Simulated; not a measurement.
A sound run on AlFe (Pm-3m), total moment held at 0.86 μB (DFT, PBE, all-electron LAPW, scalar-relativistic):

```yaml
crystal:
  lattice:
    - [2.91, 0.0, 0.0]
    - [0.0, 2.91, 0.0]
    - [0.0, 0.0, 2.91]
  atoms:
    - { symbol: Al, position: [0.0, 0.0, 0.0] }
    - { symbol: Fe, position: [0.5, 0.5, 0.5], spin: 0.86 }
magnetization:
  spin_polarized: true
  initial_magnetization: 0.86
  spin_locking: { lock_magnetization: hard }
kpoints:
  mp_grid: { grid: [11, 11, 11] }
scf:
  occupations: { method: fermi_dirac, width: 0.1 }
  lower_state_search: "off"
hamiltonian:
  xc: pbe
  pseudopotentials: { kind: all_electron, lapw: { basis_error: 0.001 } }
output:
  forces: true
  stress: true
  eigenvalues: false
```

It converged in 8 iterations. Site moments (μB): Al1 -0.04, Fe2 0.92. Cell moment 0.86 μB. Pressure -5.11 GPa.

The input is then changed, output keys apart:

```diff
+  convergence: { dr2_threshold: 1.0e-06 }
+accuracy: medium
```

**Question.** What does the program do with it?

**Answer.** The calculation finished and met its thresholds. Free energy -41242.2723 eV against -41242.2723 eV, cell moment 0.86 μB, pressure -5.11 GPa. The change did no harm here: the energy is that of the sound run to 1 meV per atom.
```
Warning: scf.convergence.dr2_threshold = 1e-6 eV is looser than this run's default, which is 1e-7 eV or tighter. The error in the forces grows as the threshold's square root, so leave the key out unless less accurate forces are enough
Warning: output.stress: scf.convergence.dr2_threshold = 1e-6 eV is looser than the 1e-7 eV advised for a printed stress on datasets or a basis made for the crystal, by an estimate of what a threshold leaves in their stress. Set scf.convergence.dr2_threshold to 1e-7 eV or tighter
settings of this run that can trade accuracy for cost: output.eigenvalues: false. Do not mix this run's numbers with those of runs without the same settings; the input reference describes each key
LAPW: plane waves up to 8.054 Å⁻¹, error target 1.0e-3 eV per atom; small_component_spin mean_spin; Al in spheres of 1.158 Å, 11 of its electrons in bands, Dirac shells []; Fe in spheres of 1.363 Å, 16 of its electrons in bands, Dirac shells [] (how accurate: hamiltonian.pseudopotentials.lapw.basis_error, Limitations)
Engine: dft
Pseudopotentials: kind: all_electron
Pseudopotential: Al, LAPW, valence charge 11, lapw/all_electron/scalar/gaussian/Al, Koelling and Harmon's equation, gaussian nucleus
Pseudopotential: Fe, LAPW, valence charge 16, lapw/all_electron/scalar/gaussian/Fe, Koelling and Harmon's equation, gaussian nucleus
Functional definition: PBE
  parameter kappa = 0.804
  parameter beta = 0.06672455060314922
  exchange = pbe_x(kappa = kappa, mu = beta*pi^2/3)
  correlation = pbe_c(beta = beta)
Crystal: 2 atoms, lattice volume = 24.642 Å³
Basis set: ecut = 247.1631468825183 eV, 203 PW (Γ), exchange–correlation at level 2
Bands: 18, of which v1, the nominal top of the filled ones, is band 14 counted from 1 (13 counted from 0)
Symmetry: 48 space group operations
Space group: Pm-3m (ITA 221), of the structure as read, at distance tolerance 2.9e-5 Å
Magnetic group: BNS 221.92 (UNI 1594), of the structure as read, at distance tolerance 2.9e-5 Å
k-points: 56 of 1331
[...]
  E_band       = -701.150535
  E_kinetic    = 41729.919411
  E_xc         = -2030.795753
  E_electrostatic = -80941.315681  (all electrons and nuclei)
  E_smearing   = -0.080303  (= −TS)
  E_closure    = 0.000000  (closes the sum)
  E_atoms      = -41228.787538  (free atoms, spherical and without spin; not in F)
  Σ components = -41242.272326   (vs F -41242.272326, Δ=0.00e0)
  Basis errors (estimates in eV, not in F): energy 2.9e-4 per atom: plane waves 2.5e-4 (1.3e-4 summed), levels above the bands 1.3e-26, relativity 4.0e-9, radial functions 4.7e-5, core shells 2.2e-9; eigenvalues (radial functions only) 1.9e-6; not estimated: angular momenta, meshes, grids; target (lapw.basis_error) 1.0e-3; muffin-tin radii Al 1.158 Å, Fe 1.363 Å
--- Forces (eV/Å), atoms counted from 1 ---
  atom   1  Al    -0.00000000    -0.00000000    -0.00000000
  atom   2  Fe     0.00000000    -0.00000000     0.00000000
  max |Σ_I F_I| component: 5.34e-31 eV/Å
--- Stress (GPa, compression-positive) ---
       -5.108229       0.000000       0.000000
        0.000000      -5.108229       0.000000
        0.000000       0.000000      -5.108229
  P = ⅓ Tr σ = -5.1082 GPa (-51.082 kbar)
settings of this run that can trade accuracy for cost: output.eigenvalues: false. Do not mix this run's numbers with those of runs without the same settings; the input reference describes each key
```

Run times: two timed runs behind this (inputs of 2 atoms) needed 12 s of wall time each, on one thread of Arm Neoverse V2. Launch command: `dft run input.yaml --threads 1 --pin off --max-ram 3072MiB --backend cpu --events-out ev --progress --plain --runs-dir out`. The hosts were shared, so the times are rough. The program was a development build.
